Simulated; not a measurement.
# Candidate structures of Ga

Computed with DFT, r2SCAN, all-electron LAPW, scalar-relativistic.

Each cell is taken as listed (from a database or a relaxation; residual pressures are under 0.6 GPa and forces under 0.08 eV/Å), on meshes of about 0.2 Å⁻¹ spacing; energies are extrapolated to zero smearing, with no zero-point or thermal terms. Other structures, the observed one among them, may be missing from this set and lie lower. No run is spin-polarised.

(1) Order the structures by energy per atom, lowest first, and give the differences.
A.
```
Ga
1.0
     2.21602   -3.79899    0.00000
     2.21602    3.79899    0.00000
     0.00000    0.00000    4.55550
Ga
4
Direct
  0.65570 0.34430 0.41540
  0.84430 0.15570 0.91540
  0.34430 0.65570 0.58460
  0.15570 0.84430 0.08460
```
(MP-relaxed cell mp-142; 9×9×7 mesh on the primitive cell, smearing 0.03 eV, P = 0.1 GPa)
B.
```
Ga
1.0
     2.77842    0.00000    0.00000
     0.00000    3.28161    0.00000
    -1.34343    0.00000    3.99027
Ga
2
Direct
  0.86540 0.25000 0.22983
  0.13460 0.75000 0.77017
```
(MP-relaxed cell mp-10021; 15×12×10 mesh on the primitive cell, smearing 0.05 eV, P = -0.3 GPa)
C.
Space group I4/mmm (No. 139). a = 2.769 Å, b = 2.769 Å, c = 4.622 Å, α = 90.00°, β = 90.00°, γ = 90.00°
```json
{"atom": "Ga", "site": "2a", "symmetry": "4/mmm", "x": "0.0000", "y": "0.0000", "z": "0.0000"}
```
(MP-relaxed cell mp-140; 18×18×18 mesh on the primitive cell, smearing 0.05 eV, P = 0.6 GPa)

Results:

(1) A (0 meV/atom), B (83 meV/atom), C (138 meV/atom).

Time and hardware: 3 timed runs behind this took 38 s to 3.3 min of wall time each, on one thread (processor not recorded). Launch command of the longest: `dft run input.yaml --threads 1 --pin off --max-ram 4096MiB --backend cpu --events-out ev --progress --plain --runs-dir out`. The program was a development build.
